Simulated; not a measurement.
# AgNO3: levels along high-symmetry lines

```
CELL_PARAMETERS angstrom
2.59800 1.49996 2.83000
-2.59800 1.49996 2.83000
0.00000 -2.99991 2.83000
ATOMIC_POSITIONS crystal
Ag 0.00000 0.00000 0.00000
N 0.42690 0.42690 0.42690
O 0.55730 0.15710 0.55730
O 0.55730 0.55730 0.15710
O 0.15710 0.55730 0.55730
```

Atoms are numbered in the order listed.

The cell comes from COD entry 2105347, which wasn't checked; take it as a given geometry.

Theory: DFT, r2SCAN, all-electron LAPW, scalar-relativistic.

Numerical set-up: a Γ-centred 5×5×5 k mesh, Fermi–Dirac smearing of 0.02 eV, basis error target 1 meV/atom, no spin polarisation.

Points in fractions of the reciprocal vectors of this cell: Γ (0, 0, 0), T (0.5, 0.5, 0.5), H2 (0.646, 0.354, 0.5), H0 (0.5, -0.354, 0.354), L (0.5, 0, 0), S0 (0.427, -0.427, 0), S2 (0.573, 0, 0.427), F (0.5, 0, 0.5). The path joins them by straight lines in the order Γ–T–H2–H0–L–Γ–S0–S2–F; legs that retrace an earlier one aren't tabulated. Energies are in eV from the top of the valence band.

Q: List the levels at L between -8 and 6 eV.

A: -3.76, -3.36, -2.81, -2.55, -2.16, -1.45, -1.36, -1.25, -0.77, 0.00, 4.12, 5.23.

Q: List the levels at S2 between -8 and 6 eV.

A: -3.71, -3.35, -2.76, -2.31, -1.80, -1.46, -1.38, -1.17, -1.00, -0.25, 4.17, 5.28.

Q: List the levels at F between -8 and 6 eV.

A: -3.70, -3.30, -2.80, -2.21, -1.66, -1.53, -1.39, -1.18, -1.05, -0.25, 4.12, 5.27.

Q: What is the band gap?

A: 2.66 eV, indirect from L (0.5, 0, 0) to T (0.5, 0.5, 0.5).

Kohn–Sham gaps of semilocal functionals usually fall short of measured ones.

Run time: the run behind this (5 atoms in its input) took 6.2 min of wall time on 2 threads (processor not recorded). Launch command: `dft run input.yaml --threads 2 --pin off --max-ram 5120MiB --backend cpu --events-out ev --progress --plain --runs-dir out`. The program was a development build.
